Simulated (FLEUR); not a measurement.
**SiC (Moissanite 3C) under changes of volume**

One of the cells (10.346 Å³/atom); the others are scaled copies at fixed shape and fractional positions:

```
Si C
1.0
     0.00000    2.17900    2.17900
     2.17900    0.00000    2.17900
     2.17900    2.17900    0.00000
Si C
1 1
Direct
  0.00000 0.00000 0.00000
  0.75000 0.75000 0.75000
```

* Program: FLEUR MaX-R8.1 (later development tree)
* Functional: SCAN
* Potentials or basis: all-electron
* Basis: FLAPW
* Kmax: 5.7 1/bohr
* k mesh: 10 × 10 × 10
* Occupations: fermi-dirac, width 0.05 eV
* Spin: no spin polarisation

```csv
volume (Å³/atom),energy over the lowest point (meV/atom),gap on the mesh (eV)
9.725,26.12,1.65
9.932,10.61,1.66
10.346,0.00,1.69
10.760,12.56,1.71
10.967,?,?
```

Question: What does the run at 10.967 Å³/atom give?

Answer: Energy over the lowest point 26.20 meV/atom; gap on the mesh 1.72 eV.

Worked out: A Birch-Murnaghan fit of order 2 (a polynomial in V^(-2/3)) to the other rows has its minimum at 10.31 Å³/atom with B0 = V·E''(V) = 226 GPa. It gives 26.16 meV/atom at 10.967 Å³/atom, against the run's 26.20. A straight line through the other rows of the gap, of slope 0.612 eV per unit of ln V, extrapolates to 1.72 eV, against the run's 1.72.

Energies are extrapolated to zero smearing.

Caveats: the meta-GGA is that of a development version, with a GGA for the radial functions and cores and without core tails.

A mesh can miss the band edges.

Cost: 5 timed runs behind this (SCAN equation of state; inputs of 2 atoms) needed 1.7 to 2.2 min of wall time each (median 1.9 min), on one thread of Arm Neoverse V1. Launch command: `inpgen -f crystal.txt -profile fastHighL; fleur_MPI`. The hosts were shared, so the times are rough.
